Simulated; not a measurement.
# Al2O3 (R-3): a series of runs

One crystal, Al2O3, is run at these levels: PBEsol, BLYP+D4, PBE; tasks: relaxation of cell and atoms, single point.

Everything below comes from runs of the program. Logs are shortened: lines on timing, memory, paths and dates and some standing lists are left out, and cuts for length are marked.

## Step 1: The crystal as given

Symmetry: R-3, No. 148, trigonal system. The conventional cell has a = 4.798 Å, b = 4.798 Å, c = 13.388 Å, α = 90.00°, β = 90.00°, γ = 120.00°. Around Al (site symmetry 3) lie 6 O at 1.83 to 2.00 Å. Al (site symmetry -3) has 6 O at 1.92 Å as nearest neighbours. Al (site symmetry -3) has 6 O at 1.91 Å as nearest neighbours. O (site symmetry 1) has 4 Al at 1.83 to 2.00 Å as nearest neighbours.

Measurements of this composition are mostly on another form, of space group No. 167.

## Step 2: Relaxation of cell and atoms, PBEsol

input.yaml reads:

```yaml
crystal:
  lattice:
    - [2.3988000139, 1.3849478338, 4.4627087]
    - [-2.3988000139, 1.3849478338, 4.4627087]
    - [0.0, -2.7698956675, 4.4627087]
  atoms:
    - { symbol: Al, position: [0.69319815, 0.69319815, 0.69319815] }
    - { symbol: Al, position: [0.30680185, 0.30680185, 0.30680185] }
    - { symbol: Al, position: [0.5, 0.5, 0.5] }
    - { symbol: Al, position: [0.0, 0.0, 0.0] }
    - { symbol: O, position: [0.10797252, 0.39603771, 0.72036147] }
    - { symbol: O, position: [0.27963853, 0.89202748, 0.60396229] }
    - { symbol: O, position: [0.60396229, 0.27963853, 0.89202748] }
    - { symbol: O, position: [0.39603771, 0.72036147, 0.10797252] }
    - { symbol: O, position: [0.72036147, 0.10797252, 0.39603771] }
    - { symbol: O, position: [0.89202748, 0.60396229, 0.27963853] }
hamiltonian:
  xc: pbesol
  pseudopotentials: { kind: paw }
kpoints:
  mp_grid: { grid: [7, 7, 7] }
scf:
  occupations: { method: fermi_dirac, width: 0.05 }
output:
  forces: true
  stress: true
  eigenvalues: true
  write_density: true
  write_potential: true
  elf: true
  volumetric_format: npy
relax:
  f_tol: 0.01
  max_steps: 40
  cell: { stress_tol: 0.05 }
```

Potentials or basis: built-in PAW.

The run is started by

```console
> dft run input.yaml --threads 4 --pin off --max-ram 11264MiB --backend cpu --events-out ev --progress --plain --runs-dir out
```

What it wrote:

```text
Warning: RAYON_NUM_THREADS=4 ignored (pool sized by the plan → 4); use --threads N
Engine: dft, aarch64-unknown-linux-gnu
Pseudopotentials: kind: paw
Pseudopotential: Al, paw, valence charge 3, recommended cutoff 420 eV (normal), Al.paw
Pseudopotential: O, paw, valence charge 6, recommended cutoff 420 eV (normal), O.paw
Functional definition: PBEsol
  exchange = pbesol_x
  correlation = pbesol_c
Crystal: 10 atoms, lattice volume = 88.956 Å³
Basis set: ecut = 420 eV, 1725 PW (Γ), exchange–correlation on 72×72×72 points (8 copies of the dense FFT grid, shifted against one another)
Bands: 34, of which v1, the nominal top of the filled ones, is band 24 counted from 1 (23 counted from 0)
Symmetry: 6 space group operations
Space group: R-3 (ITA 148), of the structure as read, at distance tolerance 4.5e-5 Å
k-points: 60 of 343
Non-local potential: Al, projectors of the file, l = 0: 2, l = 1: 2, l = 2: 1
Non-local potential: O, projectors of the file, l = 0: 2, l = 1: 2, l = 2: 1
PAW form: soft (Blöchl's): semilocal exchange-correlation on the pseudo side does not see the compensation charge
PAW frozen core: Al, regenerated for the run's functional, and the local potential with it (the file was generated under x = pbe(κ = 0.804, μ = 0.2195149727645171), c = pbe(β = 0.06672455060314922))
PAW frozen core: O, regenerated for the run's functional, and the local potential with it (the file was generated under x = pbe(κ = 0.804, μ = 0.2195149727645171), c = pbe(β = 0.06672455060314922))
PAW one-centre angular grid: Al, 110 points (default); XC on 64 Gauss nodes
PAW one-centre angular grid: O, 110 points (default); XC on 64 Gauss nodes
Initial density: superposition of atomic densities (neutral atoms: chi_scale 0, normalization atom), corrected by the library's trained network
Initial wavefunctions: pseudopotential atomic-orbital guess
Functional: x = pbesol(κ = 0.804, μ = 0.12345679012345678), c = pbesol(β = 0.046)
SCF iter   1: F=—  HF=-5478.164253 eV  |F-HF|=—  |Δ(HF+E_count)|=         —  Δρ=1.55e-2  dr2=1.61e-1  ethr=1.77e-3  ⟨swp⟩=7.7  Hψ=11291  notcnv=0  defer=27
preconditioner: auto → Resta (q_TF=auto, 2.462 Å⁻¹)  ε∞=3.5  [insulator: Δε(μ)=5.847 eV  Ē_g=17.175 eV  σ=0.050 eV  W_gap=1.00  n_scr=20 (ndim 8)  ℏωp=27.3 eV  f_vac=0.004  D(μ)=0.00/eV (n_scr^D=0)  ε∞_Penn≈3.5]
SCF iter   2: F=—  HF=-5478.115174 eV  |F-HF|=—  |Δ(HF+E_count)|=   4.91e-2  Δρ=2.10e-3  dr2=1.84e-3  ethr=3.36e-4  ⟨swp⟩=2.4  Hψ=3945  notcnv=0  defer=229
SCF iter   3: F=—  HF=-5478.115316 eV  |F-HF|=—  |Δ(HF+E_count)|=   1.42e-4  Δρ=1.11e-3  dr2=6.42e-4  ethr=3.84e-6  ⟨swp⟩=2.3  Hψ=2809  notcnv=0  defer=229
SCF iter   4: F=—  HF=-5478.115422 eV  |F-HF|=—  |Δ(HF+E_count)|=   1.06e-4  Δρ=1.02e-4  dr2=1.07e-5  ethr=1.34e-6  ⟨swp⟩=2.2  Hψ=3235  notcnv=0  defer=229
SCF iter   5: F=—  HF=-5478.115448 eV  |F-HF|=—  |Δ(HF+E_count)|=   2.65e-5  Δρ=2.31e-5  dr2=3.96e-7  ethr=2.23e-8  ⟨swp⟩=2.0  Hψ=2857  notcnv=0  defer=229
SCF iter   6: F=-5478.115449 eV  HF=-5478.115449 eV  |F-HF|=3.21e-8  |Δ(HF+E_count)|=   4.20e-7  Δρ=5.66e-6  dr2=3.28e-8  ethr=2.08e-10  ⟨swp⟩=15.6  Hψ=15665  notcnv=0
SCF 1 converged in 6 iterations: F = -5478.115449 eV  dr2 = 3.28e-8
[... 82 lines left out ...]
  E_xc         = -605.573639
  E_vxc        = -692.174790  (∫ρ·V_xc dr)
  E_paw        = -2736.467629  (= ΣΔE_a)
  E_vpaw       = -232.680078  (= ΣTr[D̂ρ^β])
  E_aug_tail   = 0.015138  (compensation charges beyond the density's cutoff)
  E_ewald      = -2290.198015
  E_core_change = 0.288284  (= ΣΔE_core)
  E_smearing   = -0.000000  (= −TS)
  E_closure    = 0.000000  (closes the sum)
  Σ components = -5478.125532   (vs F -5478.125532, Δ=0.00e0)
--- Forces (eV/Å), atoms counted from 1 ---
  atom   1  Al    -0.00000000    -0.00000000    -0.00084976
  atom   2  Al     0.00000000     0.00000000     0.00084976
  atom   3  Al     0.00000000     0.00000000     0.00000000
  atom   4  Al    -0.00000000     0.00000000     0.00000000
  atom   5  O      0.00056618     0.00018483     0.00121627
  atom   6  O      0.00044316    -0.00039791    -0.00121627
  atom   7  O      0.00012302     0.00058274    -0.00121627
  atom   8  O     -0.00012302    -0.00058274     0.00121627
  atom   9  O     -0.00044316     0.00039791     0.00121627
  atom  10  O     -0.00056618    -0.00018483    -0.00121627
  max |Σ_I F_I| component: 3.04e-18 eV/Å
--- Stress (GPa, compression-positive) ---
        0.004975       0.000008      -0.000000
       -0.000008       0.004975      -0.000000
       -0.000000      -0.000000       0.002325
  P = ⅓ Tr σ = 0.0041 GPa (0.041 kbar)
--- Band table (eV; the first three rows and the last of 60) ---
  k-point 0: bands = ["-12.3380", "-9.9672", "-9.6196", "-9.6196", "-9.5989", "-9.5989", "0.1123", "1.2500", "1.6569", "1.6569", "1.9375", "2.2636", "2.2636", "3.6753", "3.9355", "5.3545", "5.3545", "5.7500", "5.7500", "5.9825", "5.9825", "6.6875", "6.7242", "6.7242", "12.5642", "15.5184", "17.4139", "18.2053", "18.2053", "18.2973", "18.8703", "19.2542", "19.2542", "19.7084"]
  k-point 1: bands = ["-12.2373", "-10.0020", "-9.8101", "-9.7567", "-9.5241", "-9.4884", "0.1745", "1.1085", "1.4551", "1.6072", "2.1321", "2.4669", "2.6153", "3.9393", "4.2666", "5.0433", "5.2142", "5.6305", "5.7574", "5.8023", "5.8663", "6.4583", "6.6854", "6.7210", "13.0287", "15.8343", "16.9799", "17.8130", "18.0750", "18.3061", "18.7513", "19.1875", "19.5457", "19.8171"]
  k-point 2: bands = ["-11.9484", "-10.3616", "-9.8900", "-9.8276", "-9.5203", "-9.4418", "0.3308", "0.8109", "1.5450", "1.7277", "2.0807", "3.1152", "3.3256", "4.2819", "4.5550", "4.6377", "4.8809", "5.1174", "5.4526", "5.7209", "5.8661", "6.2013", "6.5980", "6.6457", "14.0661", "16.3583", "16.4477", "17.1119", "17.6244", "18.1272", "18.6349", "18.8681", "19.3578", "19.8417"]
  k-point 59: bands = ["-11.8493", "-10.5776", "-9.8914", "-9.8189", "-9.4879", "-9.4469", "0.7357", "1.2787", "1.9683", "2.1874", "2.5408", "2.6362", "3.0963", "3.7376", "4.0085", "4.4372", "4.6998", "4.9716", "5.4155", "5.4908", "5.7875", "5.8835", "6.4744", "6.6241", "15.0377", "15.2420", "17.0911", "17.8060", "18.3092", "18.6021", "18.7469", "18.9815", "19.4269", "19.5420"]
--- Relaxed structure (6 steps of the walk, 6 accepted, 2 SCFs on fresh bases) ---
  F+E_penalty+E_count = -5478.12553221 eV   max|allowed force component| = 1.216e-3 eV/Å   (the final SCF, on the basis selected at the relaxed cell)
  cell:  # Å, volume = 89.9575 Å³
    - [2.40710487340468, 1.3897426466445904, 4.481846412781487]
    - [-2.40710487340468, 1.3897426466445904, 4.481846412781487]
    - [-1.8555697757507676e-19, -2.779485293238966, 4.481846412797057]
  atoms:
    - { symbol: Al, position: [0.6932720961491354, 0.6932720961491354, 0.6932720961491355] }
    - { symbol: Al, position: [0.30672790385086446, 0.30672790385086446, 0.30672790385086446] }
    - { symbol: Al, position: [0.49999999999999994, 0.49999999999999994, 0.49999999999999994] }
    - { symbol: Al, position: [4.202183895456679e-21, 4.908397787688828e-21, 1.517768091431316e-22] }
    - { symbol: O, position: [0.10836240578816309, 0.39571826556986367, 0.7208026985055525] }
    - { symbol: O, position: [0.2791973014944474, 0.8916375942118366, 0.6042817344301361] }
    - { symbol: O, position: [0.6042817344301361, 0.2791973014944473, 0.8916375942118369] }
    - { symbol: O, position: [0.3957182655698636, 0.7208026985055525, 0.10836240578816297] }
    - { symbol: O, position: [0.7208026985055525, 0.10836240578816314, 0.39571826556986367] }
    - { symbol: O, position: [0.8916375942118367, 0.6042817344301361, 0.27919730149444727] }
```

rho_z.tsv:

```text
# z_ang	rho[e/angstrom^3]
# format = dft-planar-average/11
# lattice	2.407104873	1.389742647	4.481846413
# lattice	-2.407104873	1.389742647	4.481846413
# lattice	-0.000000000	-2.779485293	4.481846413
# sites	10
# site	13	-0.000000000	0.000000000	9.321417172
# site	13	-0.000000000	0.000000000	4.124122067
# site	13	-0.000000000	0.000000000	6.722769619
# site	13	-0.000000000	0.000000000	0.000000000
# site	8	-0.691695690	-1.302918093	5.489739137
# site	8	-1.474208013	-0.052433007	7.955800101
# site	8	0.782512323	-1.250485086	7.955800101
# site	8	-0.782512323	1.250485086	5.489739137
# site	8	1.474208013	0.052433007	5.489739137
# site	8	0.691695690	1.302918094	7.955800101
0.000000	4.033655e-1
0.146493	4.135278e-1
0.292986	4.386143e-1
0.439480	4.670442e-1
0.585973	4.898417e-1
0.732466	5.054124e-1
[... 28 lines left out ...]
4.980768	4.386143e-1
5.127261	4.135278e-1
```

v_z.tsv:

```text
# z_ang	v_es[eV]	v_tot[eV]
# format = dft-planar-average/11
# xc	pbesol
# density_cutoff_ev	1680
# datasets	Al=:simpson_from_first_knot:soft:shift=-732380	O=:simpson_from_first_knot:soft:shift=-234619
# lattice	2.407104873	1.389742647	4.481846413
# lattice	-2.407104873	1.389742647	4.481846413
# lattice	-0.000000000	-2.779485293	4.481846413
# sites	10
# site	13	-0.000000000	0.000000000	9.321417172
# site	13	-0.000000000	0.000000000	4.124122067
# site	13	-0.000000000	0.000000000	6.722769619
# site	13	-0.000000000	0.000000000	0.000000000
# site	8	-0.691695690	-1.302918093	5.489739137
# site	8	-1.474208013	-0.052433007	7.955800101
# site	8	0.782512323	-1.250485086	7.955800101
# site	8	-0.782512323	1.250485086	5.489739137
# site	8	1.474208013	0.052433007	5.489739137
# site	8	0.691695690	1.302918094	7.955800101
0.000000	6.148525e0	-4.342404e0
0.146493	6.135428e0	-4.359209e0
0.292986	6.007438e0	-4.498489e0
0.439480	5.647892e0	-4.886147e0
0.585973	5.082771e0	-5.495664e0
0.732466	4.490580e0	-6.165300e0
[... 28 lines left out ...]
4.980768	6.007438e0	-4.498489e0
5.127261	6.135428e0	-4.359209e0
```

Wall time 19 s (4 threads of Arm Neoverse V2, shared host); peak memory 0.49 GiB.

Results:

```
Free energy                            : -5478.1255 eV
Relaxed volume                         : 9.00 Å³/atom
Relaxed cell                           : a = 5.274 Å, b = 5.274 Å, c = 5.274 Å, α = 54.31°, β = 54.31°, γ = 54.31°
Space group after relaxing (to 0.05 Å) : R-3 (No. 148)
Energy gained by relaxing              : 1.0 meV/atom
Ionic steps                            : 8
Pressure after relaxing                : 0.0 GPa
Band gap on the k mesh                 : 5.83 eV, indirect (least direct gap 5.84 eV)
```

Step by step:
```csv
step,energy change (eV),largest force (eV/Å),volume (Å³)
1,0.0000,0.1513,88.96
2,-0.0043,0.0731,89.36
3,-0.0043,0.0201,89.91
4,-0.0043,0.0124,89.91
5,-0.0044,0.0011,89.90
6,-0.0101,0.0014,89.90
7,-0.0098,0.0014,89.96
8,-0.0101,0.0014,89.96
```

Final structure:
```cif
data_structure
_symmetry_space_group_name_H-M 'P 1'
_symmetry_Int_Tables_number 1
_cell_length_a 5.2738
_cell_length_b 5.2738
_cell_length_c 5.2738
_cell_angle_alpha 54.314
_cell_angle_beta 54.314
_cell_angle_gamma 54.314
_cell_volume 89.96
loop_
_atom_site_label
_atom_site_type_symbol
_atom_site_fract_x
_atom_site_fract_y
_atom_site_fract_z
_atom_site_occupancy
Al1 Al 0.69327 0.69327 0.69327 1
Al2 Al 0.30673 0.30673 0.30673 1
Al3 Al 0.50000 0.50000 0.50000 1
Al4 Al 0.00000 0.00000 0.00000 1
O1 O 0.10836 0.39572 0.72080 1
O2 O 0.27920 0.89164 0.60428 1
O3 O 0.60428 0.27920 0.89164 1
O4 O 0.39572 0.72080 0.10836 1
O5 O 0.72080 0.10836 0.39572 1
O6 O 0.89164 0.60428 0.27920 1
```

Levels at points of the mesh, in eV from the valence-band top:
```
           k point  band 21  band 22  band 23  band 24  band 25  band 26  band 27  band 28
(0.00, 0.00, 0.00)    -0.76    -0.05    -0.01    -0.01     5.83     8.78    10.68    11.47
```

Caveat: odd divisions of the mesh miss points on the zone boundary, where band edges often lie, so the gap on the mesh can be too wide; the plane-wave basis is chosen anew once the cell has moved, so the energies of steps on either side of that aren't comparable; the pressure holds a Pulay correction of +0.9 GPa for the finite cutoff; the PAW data sets come from PBE, with cores solved anew for the run's functional, which leaves a small shift of forces and pressure. A k mesh can miss the band edges.

## Step 3: Relaxation of cell and atoms, BLYP+D4

Edit input.yaml of step 2 so:

```diff
@@ -17,4 +17,5 @@
 hamiltonian:
-  xc: pbesol
+  xc: blyp
   pseudopotentials: { kind: paw }
+  dispersion: d4
 kpoints:
@@ -27,6 +28,2 @@
   eigenvalues: true
-  write_density: true
-  write_potential: true
-  elf: true
-  volumetric_format: npy
 relax:
```

Potentials or basis: built-in PAW.

The run is started by

```console
> dft run input.yaml --threads 4 --pin off --max-ram 11264MiB --backend cpu --events-out ev --progress --plain --runs-dir out
```

Wall time 27 s (4 threads of Arm Neoverse V2, shared host); peak memory 0.49 GiB.

The run converged. Its results:

| Item | Value |
| --- | --- |
| Free energy | -5599.1799 eV |
| Relaxed volume | 8.95 Å³/atom |
| Relaxed cell | a = 5.251 Å, b = 5.251 Å, c = 5.251 Å, α = 54.63°, β = 54.63°, γ = 54.63° |
| Space group after relaxing (to 0.05 Å) | R-3 (No. 148) |
| Energy gained by relaxing | 2.3 meV/atom |
| Ionic steps | 9 |
| Pressure after relaxing | 0.0 GPa |
| Band gap on the k mesh | 6.12 eV, indirect (least direct gap 6.13 eV) |

Step by step:
```
step  energy change (eV)  largest force (eV/Å)  volume (Å³)
   1              0.0000                0.2477        88.96
   2             -0.0096                0.2693        89.16
   3             -0.0145                0.1987        89.57
   4             -0.0194                0.0698        89.23
   5             -0.0187                0.0048        89.55
   6             -0.0188                0.0007        89.52
   7             -0.0227                0.0007        89.52
   8             -0.0225                0.0002        89.55
   9             -0.0226                0.0002        89.55
```

Final structure:
```
Al O
1.0
     2.40936    1.39104    4.45315
    -2.40936    1.39104    4.45315
     0.00000   -2.78208    4.45315
Al O
4 6
Direct
  0.69559 0.69559 0.69559
  0.30441 0.30441 0.30441
  0.50000 0.50000 0.50000
  0.00000 0.00000 0.00000
  0.10747 0.39668 0.72268
  0.27732 0.89253 0.60332
  0.60332 0.27732 0.89253
  0.39668 0.72268 0.10747
  0.72268 0.10747 0.39668
  0.89253 0.60332 0.27732
```

Levels at points of the mesh, in eV from the valence-band top:
```csv
k point,band 20,band 21,band 22,band 23,band 24,band 25,band 26,band 27,band 28,band 29
"(0.00, 0.00, 0.00)",-0.77,-0.77,-0.04,-0.04,-0.01,6.12,9.16,10.85,11.82,11.90
```

Caveat: odd divisions of the mesh miss points on the zone boundary, where band edges often lie, so the gap on the mesh can be too wide; the plane-wave basis is chosen anew once the cell has moved, so the energies of steps on either side of that aren't comparable; the pressure holds a Pulay correction of +1.0 GPa for the finite cutoff; the PAW data sets come from PBE, with cores solved anew for the run's functional, which leaves a small shift of forces and pressure. A k mesh can miss the band edges.

## Step 4: Single point, PBE

Edit input.yaml of step 3 so:

```diff
@@ -17,5 +17,4 @@
 hamiltonian:
-  xc: blyp
+  xc: pbe
   pseudopotentials: { kind: paw }
-  dispersion: d4
 kpoints:
@@ -23,3 +22,3 @@
 scf:
-  occupations: { method: fermi_dirac, width: 0.05 }
+  occupations: { method: gaussian, width: 0.015 }
 output:
@@ -28,5 +27 @@
   eigenvalues: true
-relax:
-  f_tol: 0.01
-  max_steps: 40
-  cell: { stress_tol: 0.05 }
```

The run is started by

```console
> dft run input.yaml --threads 4 --pin off --max-ram 11264MiB --backend cpu --events-out ev --progress --plain --runs-dir out
```

It took 2.6 s on 4 threads of Arm Neoverse V2, shared host; peak memory 0.46 GiB.

It converged, with:

* Free energy: -5568.8912 eV
* Pressure: 8.0 GPa
* Largest force: 0.249 eV/Å
* Band gap on the k mesh: 6.07 eV, indirect (least direct gap 6.09 eV)

Forces in eV/Å, atoms in the order of the input:
```
Al   0.000  0.000  0.048
Al   0.000  0.000 -0.048
Al   0.000  0.000  0.000
Al   0.000  0.000  0.000
O    0.021 -0.091  0.231
O   -0.068 -0.064 -0.231
O    0.090 -0.027 -0.231
O   -0.090  0.027  0.231
O    0.068  0.064  0.231
O   -0.021  0.091 -0.231
```

Stress tensor (GPa, compression positive):
```
8.10 0.00 0.00
0.00 8.10 0.00
0.00 0.00 7.86
```

Levels at points of the mesh, in eV from the valence-band top:
```csv
k point,band 22,band 23,band 24,band 25,band 26,band 27
"(0.00, 0.00, 0.00)",-0.04,-0.01,-0.01,6.07,9.04,10.92
```

Caveat: odd divisions of the mesh miss points on the zone boundary, where band edges often lie, so the gap on the mesh can be too wide; the pressure holds a Pulay correction of +0.8 GPa for the finite cutoff. A k mesh can miss the band edges.

## Step 5: The runs side by side

```csv
task,level,cell,smearing,gap on the mesh (eV),pressure (GPa),relaxed volume (Å³/atom)
relaxation of cell and atoms,PBEsol,relaxed,fermi-dirac 0.05 eV,5.83,0.0,9.00
relaxation of cell and atoms,BLYP+D4,relaxed,fermi-dirac 0.05 eV,6.12,0.0,8.95
single point,PBE,as given,gaussian 0.015 eV,6.07,8.0,-
```

Alike in all rows: potentials or basis built-in PAW; no spin polarisation; k mesh 7 × 7 × 7; cutoff (eV) 420.

Caveats: odd divisions of the mesh miss points on the zone boundary, where band edges often lie, so the gap on the mesh can be too wide; the plane-wave basis is chosen anew once the cell has moved, so the energies of steps on either side of that aren't comparable (some runs); the PAW data sets come from PBE, with cores solved anew for the run's functional, which leaves a small shift of forces and pressure (some runs).

Total energies depend on the potentials used, so only differences within one code and one set of settings carry meaning.
